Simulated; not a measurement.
A plane-wave DFT run (scalar-relativistic PAW potentials unless the input names others): input and command.

```yaml
crystal:
  lattice:
    - [0.0, 3.6422039956, 2.5750382249]
    - [3.6422039956, 0.0, 2.5750382249]
    - [3.6422039956, 3.6422039956, 0.0]
  atoms:
    - { symbol: Xx, position: [0.0, 0.0, 0.0] }
    - { symbol: Te, position: [0.75, 0.75, 0.75] }
basis:
  ecutwfc: 420
kpoints:
  mp_grid: { grid: [8, 8, 8] }
hamiltonian:
  xc: pbesol
scf:
  occupations: { method: gaussian, width: 0.05 }
  max_iter: 50
output:
  forces: true
  eigenvalues: true
  stress: true
```

```bash
dft run input.yaml --threads 1 --pin off --max-ram 2560MiB --backend cpu --events-out ev --progress --plain --runs-dir out
```

**Question.** What is wrong with this input?

**Answer.** The program refuses it, because of an unknown element (crystal.atoms[0].symbol: "Cd" → "Xx"). With the sound run's settings it is accepted.

Abridged log:
```
Error: YAML parse error: error: line 7 column 17: `Xx` is not an element symbol (H … Og, case-exact)
 --> <input>:7:17
  |
5 |     - [3.6422039956, 3.6422039956, 0.0]
6 |   atoms:
7 |     - { symbol: Xx, position: [0.0, 0.0, 0.0] }
  |                 ^ `Xx` is not an element symbol (H … Og, case-exact)
8 |     - { symbol: Te, position: [0.75, 0.75, 0.75] }
9 | basis:
  |
```